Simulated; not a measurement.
# SrN2 (I4/mmm): notebook

One crystal, SrN2, is run at these levels: HSE06 form with a typed share of exact exchange; tasks: single point.

Program: an electronic-structure code. These are calculated values, not measurements. Logs are shortened: lines on timing, memory, paths and dates and some standing lists are left out, and cuts for length are marked.

## Step 1: The crystal as given

It takes space group I4/mmm (No. 139, tetragonal). The conventional cell has a = 3.811 Å, b = 3.811 Å, c = 6.290 Å, α = 90.00°, β = 90.00°, γ = 90.00°. Sr (site symmetry 4/mmm) is surrounded by 10 N at 2.52 to 2.77 Å. N (site symmetry 4mm) is surrounded by 1 N at 1.25 Å.

The cell comes from a database or a generator and needn't be the stable form of this composition.

## Step 2: Single point, HSE06 form with a typed share of exact exchange

The input, input.yaml:

```yaml
crystal:
  lattice:
    - [-1.9055202593, 1.9055202593, 3.1450337593]
    - [1.9055202593, -1.9055202593, 3.1450337593]
    - [1.9055202593, 1.9055202593, -3.1450337593]
  atoms:
    - { symbol: Sr, position: [0.0, 0.0, 0.0] }
    - { symbol: "N", position: [0.40070786, 0.40070786, 0.0] }
    - { symbol: "N", position: [0.59929214, 0.59929214, 0.0] }
hamiltonian:
  xc: { exchange: pbe, correlation: pbe, exx: { coeff: 0.2, omega: 0.2 } }
  pseudopotentials: { kind: paw }
kpoints:
  mp_grid: { grid: [5, 5, 5] }
scf:
  occupations: { method: fermi_dirac, width: 0.05 }
output:
  forces: true
  stress: true
  eigenvalues: true
```

Potentials or basis: built-in PAW.

Started as:

```console
> dft run input.yaml --threads 2 --pin off --max-ram 5632MiB --backend cpu --events-out ev --progress --plain --runs-dir out
```

Standard output:

```text
Warning: output.stress: scf.convergence.dr2_threshold = 1e-7 eV (the SCF's general default) is looser than the 3e-10 eV advised for a printed stress (1e-10 eV for each atom of the cell: 3). What an SCF threshold leaves in a stress goes as its square root, and in the free energy as the threshold itself, and one threshold admits the most on a small cell: of the crystals measured, under no hybrid functional and no lock of the moments, on runs that ended without the residual-converged pass, on stresses that held no estimate of that error, the worst erred by over 100 MPa in a component at 1e-7 eV an atom and by under 5 at 1e-10. Set scf.convergence.dr2_threshold to 3e-10 eV or tighter. The threshold is an SCF's pass mark: one that does not reach it within its budget of iterations ends unconverged, or closes short of it on a stop that the run arms, and scf.convergence.dr2_threshold's page says what that costs each kind of run
Warning: output.stress: scf.exx.energy_threshold = 1e-6 eV is looser than the 3e-8 eV advised for a stress under a hybrid functional (1e-8 eV for each atom of the cell: 3). Every SCF of the exchange loop can meet its threshold on dr2 while the loop round them stops early: no threshold on dr2 bounds what that leaves in the stress. Set scf.exx.energy_threshold to 3e-8 eV or tighter. The threshold is the loop's pass mark: a loop that does not reach it within its budget of cycles ends unconverged, and scf.exx.energy_threshold's page has the law
Warning: RAYON_NUM_THREADS=2 ignored (pool sized by the plan → 2); use --threads N
Engine: dft, x86_64-unknown-linux-gnu
Pseudopotentials: kind: paw
Pseudopotential: Sr, paw, valence charge 10, recommended cutoff 420 eV (normal), Sr.paw
Pseudopotential: N, paw, valence charge 5, recommended cutoff 420 eV (normal), N.paw
Functional definition: unnamed
  parameter a_1 = 0.2
  parameter omega_1 = 0.2/angstrom
  exchange = pbe_x + (-a_1)*pbe_x_sr(omega_1) + a_1*exact_x_sr(omega_1)
  correlation = pbe_c
Crystal: 3 atoms, lattice volume = 45.679 Å³
Basis set: ecut = 420 eV, 895 PW (Γ), exchange–correlation on 60×60×60 points (8 copies of the dense FFT grid, shifted against one another)
Bands: 14, of which v1, the nominal top of the filled ones, is band 10 counted from 1 (9 counted from 0)
Symmetry: 16 space group operations
Space group: I4/mmm (ITA 139), of the structure as read, at distance tolerance 3.6e-5 Å
k-points: 18 of 125
Non-local potential: Sr, projectors of the file, l = 0: 3, l = 1: 2, l = 2: 2
Non-local potential: N, projectors of the file, l = 0: 2, l = 1: 2, l = 2: 1
PAW form: soft (Blöchl's): semilocal exchange-correlation on the pseudo side does not see the compensation charge
PAW frozen core: Sr, regenerated for the run's functional, and the local potential with it (the file was generated under x = pbe(κ = 0.804, μ = 0.2195149727645171), c = pbe(β = 0.06672455060314922))
PAW frozen core: N, regenerated for the run's functional, and the local potential with it (the file was generated under x = pbe(κ = 0.804, μ = 0.2195149727645171), c = pbe(β = 0.06672455060314922))
PAW one-centre angular grid: Sr, 110 points (default); XC on 64 Gauss nodes
PAW one-centre angular grid: N, 110 points (default); XC on 64 Gauss nodes
Initial density: superposition of atomic densities (neutral atoms: chi_scale 0, normalization atom), corrected by the library's trained network
Initial wavefunctions: pseudopotential atomic-orbital guess
Functional: x = pbe(κ = 0.804, μ = 0.2195149727645171), c = pbe(β = 0.06672455060314922), warm-up for x = pbe(κ = 0.804, μ = 0.2195149727645171) + 0.2 (exact − pbe) at short range (hse, ω = 0.2 Å⁻¹), c = pbe(β = 0.06672455060314922)
SCF iter   1: F=—  HF=-4313.658203 eV  |F-HF|=—  |Δ(HF+E_count)|=         —  Δρ=1.80e-3  dr2=5.39e-4  ethr=1.77e-3  ⟨swp⟩=11.8  Hψ=1371  notcnv=0
preconditioner: auto → Kerker (q_TF=auto, 2.377 Å⁻¹)  [metal: Δε(μ)=0.110 eV  Ē_g=15.346 eV  σ=0.050 eV  W_gap=0.43  n_scr=14 (ndim 8)  ℏωp=23.3 eV  f_vac=0.000  D(μ)=1.93/eV (n_scr^D=14)]
SCF iter   2: F=—  HF=-4313.660791 eV  |F-HF|=—  |Δ(HF+E_count)|=   2.59e-3  Δρ=9.38e-4  dr2=1.41e-4  ethr=2.69e-6  ⟨swp⟩=4.7  Hψ=804  notcnv=0  defer=3
iter 3 solved again at ethr=5.44e-8 eV; its pass at ethr=7.07e-7 eV (dr2=1.09e-5 eV) is discarded
SCF iter   3: F=—  HF=-4313.661475 eV  |F-HF|=—  |Δ(HF+E_count)|=   6.84e-4  Δρ=1.81e-4  dr2=1.10e-5  ethr=5.44e-8  ⟨swp⟩=2.6  Hψ=1004  notcnv=0  defer=1
SCF iter   4: F=—  HF=-4313.661492 eV  |F-HF|=—  |Δ(HF+E_count)|=   1.75e-5  Δρ=6.20e-5  dr2=1.65e-6  ethr=5.44e-8  ⟨swp⟩=3.1  Hψ=521  notcnv=0  defer=1
SCF iter   5: F=—  HF=-4313.661494 eV  |F-HF|=—  |Δ(HF+E_count)|=   1.49e-6  Δρ=1.41e-5  dr2=1.09e-7  ethr=8.25e-9  ⟨swp⟩=3.1  Hψ=514  notcnv=0  defer=1
SCF iter   6: F=—  HF=-4313.661494 eV  |F-HF|=—  |Δ(HF+E_count)|=   1.03e-7  Δρ=4.25e-6  dr2=8.13e-9  ethr=5.46e-10  ⟨swp⟩=3.1  Hψ=546  notcnv=0  defer=1
SCF iter   7: F=-4313.661494 eV  HF=-4313.661494 eV  |F-HF|=1.94e-10  |Δ(HF+E_count)|=   1.12e-8  Δρ=1.19e-6  dr2=5.10e-10  ethr=4.06e-11  ⟨swp⟩=3.2  Hψ=527  notcnv=0  defer=1
SCF 1 converged in 7 iterations: F = -4313.661494 eV  dr2 = 5.10e-10
Initial density: handed on by an earlier stage of this run
Initial wavefunctions: those handed on with the density
Functional: x = pbe(κ = 0.804, μ = 0.2195149727645171) + 0.2 (exact − pbe) at short range (hse, ω = 0.2 Å⁻¹), c = pbe(β = 0.06672455060314922)
Exchange kernel: α = 0.2000, screened, ω = 0.2000 Å⁻¹, Wigner–Seitz truncation, v(0) = 1126.2591 eV·Å³, q-mesh 5×5×5, nearest image of the exchange supercell L = 19.06 Å, pair-density grid 18×18×18, without the augmentation charges, whose exchange is taken in its separable form by FFT convolution over the k-point mesh (sized by the pseudopotential files, 25×25×20 at the most), smooth part of the exact exchange by density-matrix convolution
Frozen-core exchange: fock
iter 1 solved again at ethr=5.02e-5 eV; its pass at ethr=1.00e-1 eV (dr2=1.00e-2 eV) is discarded
SCF iter   1: F=—  HF=-4315.032157 eV  |F-HF|=—  |Δ(HF+E_count)|=         —  Δρ=7.16e-3  dr2=1.30e-2  ethr=5.02e-5  ⟨swp⟩=5.1  Hψ=1313  notcnv=0
preconditioner: auto → Kerker (q_TF=auto, 2.377 Å⁻¹)  [metal: Δε(μ)=0.052 eV  Ē_g=15.545 eV  σ=0.050 eV  W_gap=0.26  n_scr=14 (ndim 8)  ℏωp=22.0 eV  f_vac=0.000  D(μ)=1.46/eV (n_scr^D=14)]
SCF iter   2: F=—  HF=-4315.027938 eV  |F-HF|=—  |Δ(HF+E_count)|=   4.22e-3  Δρ=2.66e-3  dr2=1.46e-3  ethr=5.02e-5  ⟨swp⟩=3.0  Hψ=546  notcnv=0
SCF iter   3: F=—  HF=-4315.029953 eV  |F-HF|=—  |Δ(HF+E_count)|=   2.01e-3  Δρ=9.49e-4  dr2=2.25e-4  ethr=6.68e-6  ⟨swp⟩=3.4  Hψ=532  notcnv=0  defer=1
SCF iter   4: F=—  HF=-4315.029898 eV  |F-HF|=—  |Δ(HF+E_count)|=   5.45e-5  Δρ=3.58e-4  dr2=6.72e-5  ethr=1.11e-6  ⟨swp⟩=2.6  Hψ=461  notcnv=0
SCF iter   5: F=—  HF=-4315.029882 eV  |F-HF|=—  |Δ(HF+E_count)|=   1.56e-5  Δρ=7.39e-5  dr2=7.79e-6  ethr=3.17e-7  ⟨swp⟩=2.2  Hψ=444  notcnv=0
SCF iter   6: F=—  HF=-4315.029931 eV  |F-HF|=—  |Δ(HF+E_count)|=   4.87e-5  Δρ=1.01e-4  dr2=4.13e-6  ethr=1.78e-8  ⟨swp⟩=4.5  Hψ=840  notcnv=0
SCF iter   7: F=-4315.029930 eV  HF=-4315.029930 eV  |F-HF|=6.40e-8  |Δ(HF+E_count)|=   1.10e-6  Δρ=1.08e-5  dr2=1.29e-7  ethr=1.78e-8  ⟨swp⟩=3.4  Hψ=547  notcnv=0
SCF 2 stopped early in 7 iterations: F = -4315.029930 eV  dr2 = 1.29e-7
  Residual-converged pass: ⟨swp⟩=4.2  Hψ=713  notcnv=0  max |occ|·‖R‖ = 6.4e-6 eV (tolerance 6.7e-6 eV)  dr2=1.32e-7  dr2_onsite=2.48e-9  max |Δocc| = 6.4e-9
hybrid outer 1: dexx = +2.839e-3 eV, tail = 5.38e-6 eV
Exchange kernel: α = 0.2000, screened, ω = 0.2000 Å⁻¹, Wigner–Seitz truncation, v(0) = 1126.2591 eV·Å³, q-mesh 5×5×5, nearest image of the exchange supercell L = 19.06 Å, pair-density grid 18×18×18, without the augmentation charges, whose exchange is taken in its separable form by FFT convolution over the k-point mesh (sized by the pseudopotential files, 25×25×20 at the most), smooth part of the exact exchange by density-matrix convolution
Frozen-core exchange: fock
SCF iter   1: F=—  HF=-4315.029983 eV  |F-HF|=—  |Δ(HF+E_count)|=         —  Δρ=3.05e-5  dr2=2.07e-7  ethr=1.35e-7  ⟨swp⟩=5.7  Hψ=733  notcnv=0
preconditioner: auto → Kerker (q_TF=auto, 2.377 Å⁻¹)  [metal: Δε(μ)=0.064 eV  Ē_g=15.572 eV  σ=0.050 eV  W_gap=0.31  n_scr=14 (ndim 8)  ℏωp=22.0 eV  f_vac=0.000  D(μ)=1.43/eV (n_scr^D=14)]
SCF iter   2: F=—  HF=-4315.029983 eV  |F-HF|=—  |Δ(HF+E_count)|=   5.22e-9  Δρ=1.09e-5  dr2=2.19e-8  ethr=7.94e-10  ⟨swp⟩=3.1  Hψ=611  notcnv=0
SCF iter   3: F=—  HF=-4315.029983 eV  |F-HF|=—  |Δ(HF+E_count)|=   7.53e-8  Δρ=2.76e-6  dr2=2.58e-9  ethr=5.99e-11  ⟨swp⟩=4.2  Hψ=663  notcnv=0  defer=5
SCF iter   4: F=—  HF=-4315.029983 eV  |F-HF|=—  |Δ(HF+E_count)|=  5.68e-10  Δρ=9.79e-7  dr2=8.70e-10  ethr=9.36e-12  ⟨swp⟩=2.8  Hψ=490  notcnv=0  defer=2
SCF iter   5: F=-4315.029983 eV  HF=-4315.029983 eV  |F-HF|=7.28e-12  |Δ(HF+E_count)|=   3.00e-9  Δρ=3.71e-7  dr2=8.81e-11  ethr=1.82e-12  ⟨swp⟩=4.1  Hψ=601  notcnv=0  defer=3
SCF 3 converged in 5 iterations: F = -4315.029983 eV  dr2 = 8.81e-11
  Residual-converged pass: ⟨swp⟩=3.7  Hψ=627  notcnv=0  max |occ|·‖R‖ = 2.7e-7 eV (tolerance 2.7e-7 eV)  dr2=8.72e-11  dr2_onsite=2.04e-12  max |Δocc| = 6.3e-13
hybrid outer 2: dexx = +1.165e-7 eV, tail = 1.66e-9 eV, Δε = 9.50e-4 eV (about 1.68e-5 eV left of the loop's levels), ΔF = 5.95e-4 eV/Å (tail 1.43e-4)
hybrid SCF converged: 2 outer / 12 inner (+7 warm-up), last move |dexx| = 1.16e-7 eV, tail = 1.66e-9 eV
Stability not checked: this state was not tested for a lower state beside it, because the functional holds exact exchange (a hybrid, or Hartree-Fock), whose exchange loop this test does not read (fock_operator; see scf.lower_state_search)
Free energy (F): -4315.029983 eV
Frozen-core exchange: fock
Harris-Foulkes:  -4315.029983 eV  (|F-HF|=7.28e-12)
Internal energy: -4315.018036 eV  (E = F + TS)
E sigma→0 (E₀):  -4315.024009 eV
Entropy (-TS):   -0.011947 eV (-3.982 meV/atom)
Fermi energy:    9.608054 eV
--- Per-component energies (eV) ---
  E_band       = -114.841416
  E_kinetic    = 505.243456
  E_local      = -1027.215732  (includes V_loc(G=0)·N_el)
  E_nonlocal   = 292.504526
  E_hartree    = 266.138369
  E_xc         = -246.226405
  E_vxc        = -262.988951  (∫ρ·V_xc dr)
  E_exx        = -39.668962  (= α·E_x^exact, valence–valence)
  E_paw        = -2956.783942  (= ΣΔE_a)
  E_vpaw       = -75.323632  (= ΣTr[D̂ρ^β])
  E_aug_tail   = 0.000193  (compensation charges beyond the density's cutoff)
  E_ewald      = -1108.676732
  E_core_change = -0.332807  (= ΣΔE_core)
  E_smearing   = -0.011947  (= −TS)
  E_closure    = -0.000000  (closes the sum)
  Σ components = -4315.029983   (vs F -4315.029983, Δ=0.00e0)
--- Forces (eV/Å), atoms counted from 1 ---
  atom   1  Sr     0.00000000     0.00000000     0.00000000
  atom   2  N     -0.00000000    -0.00000000     0.93842082
  atom   3  N      0.00000000    -0.00000000    -0.93842082
  max |Σ_I F_I| component: 1.11e-16 eV/Å
--- Stress (GPa, compression-positive) ---
        0.513927      -0.000000       0.000000
       -0.000000       0.513927      -0.000000
        0.000000      -0.000000      -5.413552
  P = ⅓ Tr σ = -1.4619 GPa (-14.619 kbar)
--- Band table (eV; the first three rows and the last of 18) ---
  k-point 0: bands = ["-28.0208", "-14.3393", "-8.9968", "-8.9968", "-8.8685", "-1.9184", "0.9423", "2.5354", "2.5354", "8.4438", "8.4438", "12.2652", "12.4602", "14.9952"]
  k-point 1: bands = ["-27.9900", "-14.4231", "-9.1117", "-8.9529", "-8.9075", "-1.9896", "1.0182", "1.9578", "2.4655", "7.6778", "9.6389", "13.7057", "13.7682", "16.2646"]
  k-point 2: bands = ["-27.9429", "-14.3440", "-9.3987", "-9.2966", "-9.0989", "-1.9795", "1.6623", "2.0066", "2.4555", "6.7192", "10.8040", "15.1236", "16.3785", "16.7461"]
  k-point 17: bands = ["-27.9636", "-14.3585", "-9.5488", "-9.0875", "-9.0775", "-2.1283", "1.8753", "2.0751", "2.5027", "10.6453", "11.0281", "11.4570", "14.9323", "15.4093"]
```

Run time: 14 s. Hardware: 2 threads of Intel Xeon Platinum 8223CL at 3.00GHz (Skylake/Cascade Lake), shared host; peak memory 0.84 GiB.

Results:

```yaml
Free_energy: -4315.0300 eV
Pressure: -1.5 GPa
Largest_force: 0.938 eV/Å
Band_gap_on_the_k_mesh: none (metal or under the smearing width)
```

Forces on the atoms (eV/Å):
```
Sr   0.000  0.000  0.000
N    0.000  0.000  0.938
N    0.000  0.000 -0.938
```

Stress tensor (GPa, compression positive):
```
 0.51  0.00  0.00
 0.00  0.51  0.00
 0.00  0.00 -5.41
```

Caveat: the k mesh is coarse (spacing up to 0.47 Å⁻¹), so the values aren't converged, least of all with exact exchange; the pressure holds a Pulay correction of +0.3 GPa for the finite cutoff; the PAW data sets come from PBE, with cores solved anew for the run's functional, which leaves a small shift of forces and pressure; the thresholds are loose for stress.

## Step 3: Single point, HSE06 form with a typed share of exact exchange

input.yaml: that of step 2 with these lines changed.

```diff
@@ -10,3 +10,3 @@
 hamiltonian:
-  xc: { exchange: pbe, correlation: pbe, exx: { coeff: 0.2, omega: 0.2 } }
+  xc: { exchange: pbe, correlation: pbe, exx: { coeff: 0.25, omega: 0.2 } }
   pseudopotentials: { kind: paw }
@@ -20 +20,5 @@
   eigenvalues: true
+  write_density: true
+  write_potential: true
+  elf: true
+  volumetric_format: npy
```

Potentials or basis: built-in PAW.

Started as:

```console
> dft run input.yaml --threads 2 --pin off --max-ram 5632MiB --backend cpu --events-out ev --progress --plain --runs-dir out
```

Standard output:

```text
Warning: output.stress: scf.convergence.dr2_threshold = 1e-7 eV (the SCF's general default) is looser than the 3e-10 eV advised for a printed stress (1e-10 eV for each atom of the cell: 3). What an SCF threshold leaves in a stress goes as its square root, and in the free energy as the threshold itself, and one threshold admits the most on a small cell: of the crystals measured, under no hybrid functional and no lock of the moments, on runs that ended without the residual-converged pass, on stresses that held no estimate of that error, the worst erred by over 100 MPa in a component at 1e-7 eV an atom and by under 5 at 1e-10. Set scf.convergence.dr2_threshold to 3e-10 eV or tighter. The threshold is an SCF's pass mark: one that does not reach it within its budget of iterations ends unconverged, or closes short of it on a stop that the run arms, and scf.convergence.dr2_threshold's page says what that costs each kind of run
Warning: output.stress: scf.exx.energy_threshold = 1e-6 eV is looser than the 3e-8 eV advised for a stress under a hybrid functional (1e-8 eV for each atom of the cell: 3). Every SCF of the exchange loop can meet its threshold on dr2 while the loop round them stops early: no threshold on dr2 bounds what that leaves in the stress. Set scf.exx.energy_threshold to 3e-8 eV or tighter. The threshold is the loop's pass mark: a loop that does not reach it within its budget of cycles ends unconverged, and scf.exx.energy_threshold's page has the law
Warning: RAYON_NUM_THREADS=2 ignored (pool sized by the plan → 2); use --threads N
[... 3 set-up lines as earlier in the session ...]
[... 96 lines left out ...]
        0.000000       0.284782      -0.000000
       -0.000000       0.000000      -6.950349
  P = ⅓ Tr σ = -2.1269 GPa (-21.269 kbar)
--- Band table (eV; the first three rows and the last of 18) ---
  k-point 0: bands = ["-28.6014", "-14.8840", "-9.3257", "-9.3257", "-9.2033", "-2.2973", "0.6444", "2.3010", "2.3010", "8.3901", "8.3901", "12.3761", "12.5543", "15.1358"]
  k-point 1: bands = ["-28.5700", "-14.9661", "-9.4420", "-9.2912", "-9.2365", "-2.3671", "0.7327", "1.7013", "2.2305", "7.5981", "9.6304", "13.8138", "13.8956", "16.4240"]
  k-point 2: bands = ["-28.5218", "-14.8871", "-9.7367", "-9.6296", "-9.4429", "-2.3522", "1.3955", "1.7338", "2.2193", "6.6098", "10.8485", "15.2581", "16.5319", "16.8734"]
  k-point 17: bands = ["-28.5425", "-14.9006", "-9.9093", "-9.4187", "-9.4105", "-2.4969", "1.6282", "1.8314", "2.2198", "10.6783", "11.0882", "11.5499", "15.0511", "15.5366"]
```

rho_z.tsv:

```text
# z_ang	rho[e/angstrom^3]
# format = dft-planar-average/11
# lattice	-1.905520259	1.905520259	3.145033759
# lattice	1.905520259	-1.905520259	3.145033759
# lattice	1.905520259	1.905520259	-3.145033759
# sites	3
# site	38	0.000000000	0.000000000	0.000000000
# site	7	0.000000000	0.000000000	2.520479495
# site	7	0.000000000	0.000000000	3.769588024
0.000000	9.534510e-1
0.138055	9.398552e-1
0.276110	8.984186e-1
0.414165	8.287281e-1
0.552220	7.340037e-1
0.690275	6.231133e-1
[... 22 lines left out ...]
3.865539	8.984186e-1
4.003594	9.398552e-1
```

It took 15 s on 2 threads of Intel Xeon Platinum 8223CL at 3.00GHz (Skylake/Cascade Lake), shared host; peak memory 0.85 GiB.

What came out:

| Quantity | Value |
| --- | --- |
| Free energy | -4315.3840 eV |
| Pressure | -2.1 GPa |
| Largest force | 1.202 eV/Å |
| Band gap on the k mesh | none (metal or under the smearing width) |

Forces in eV/Å, atoms in the order of the input:
```
Sr   0.000  0.000  0.000
N    0.000  0.000  1.202
N    0.000  0.000 -1.202
```

Stress tensor (GPa, compression positive):
```
 0.28  0.00  0.00
 0.00  0.28  0.00
 0.00  0.00 -6.95
```

Levels at points of the mesh, in eV from the Fermi level:
```
           k point  band 6  band 7  band 8  band 9  band 10  band 11  band 12  band 13  band 14
(0.00, 0.00, 0.00)  -11.89   -8.95   -7.29   -7.29    -1.21    -1.21     2.78     2.96     5.54
```

Caveat: the k mesh is coarse (spacing up to 0.47 Å⁻¹), so the values aren't converged, least of all with exact exchange; the pressure holds a Pulay correction of +0.3 GPa for the finite cutoff; the PAW data sets come from PBE, with cores solved anew for the run's functional, which leaves a small shift of forces and pressure; forces of over 1 eV/Å show positions far from the minimum, so gaps and moduli don't describe the material at rest; the thresholds are loose for stress.

## Step 4: Single point, HSE06 form with a typed share of exact exchange

input.yaml: that of step 3 with these lines changed.

```diff
@@ -10,3 +10,3 @@
 hamiltonian:
-  xc: { exchange: pbe, correlation: pbe, exx: { coeff: 0.25, omega: 0.2 } }
+  xc: { exchange: pbe, correlation: pbe, exx: { coeff: 0.3, omega: 0.2 } }
   pseudopotentials: { kind: paw }
@@ -20,5 +20 @@
   eigenvalues: true
-  write_density: true
-  write_potential: true
-  elf: true
-  volumetric_format: npy
```

Started as:

```console
> dft run input.yaml --threads 2 --pin off --max-ram 5632MiB --backend cpu --events-out ev --progress --plain --runs-dir out
```

Run time: 16 s. Hardware: 2 threads of Intel Xeon Platinum 8223CL at 3.00GHz (Skylake/Cascade Lake), shared host; peak memory 0.85 GiB.

It converged, with:

```yaml
Free_energy: -4315.7422 eV
Pressure: -2.8 GPa
Largest_force: 1.466 eV/Å
Band_gap_on_the_k_mesh: none (metal or under the smearing width)
```

Forces in eV/Å, atoms in the order of the input:
```
Sr   0.000  0.000  0.000
N    0.000  0.000  1.466
N    0.000  0.000 -1.466
```

Stress tensor (GPa, compression positive):
```
 0.05  0.00  0.00
 0.00  0.05  0.00
 0.00  0.00 -8.46
```

Levels at points of the mesh, in eV from the Fermi level:
```
           k point  band 8  band 9  band 10  band 11  band 12  band 13
(0.00, 0.00, 0.00)   -7.52   -7.52    -1.24    -1.24     2.90     3.07
```

Caveat: the k mesh is coarse (spacing up to 0.47 Å⁻¹), so the values aren't converged, least of all with exact exchange; the pressure holds a Pulay correction of +0.3 GPa for the finite cutoff; the PAW data sets come from PBE, with cores solved anew for the run's functional, which leaves a small shift of forces and pressure; forces of over 1 eV/Å show positions far from the minimum, so gaps and moduli don't describe the material at rest; the thresholds are loose for stress.

(Part 1 of 2 ends here.)
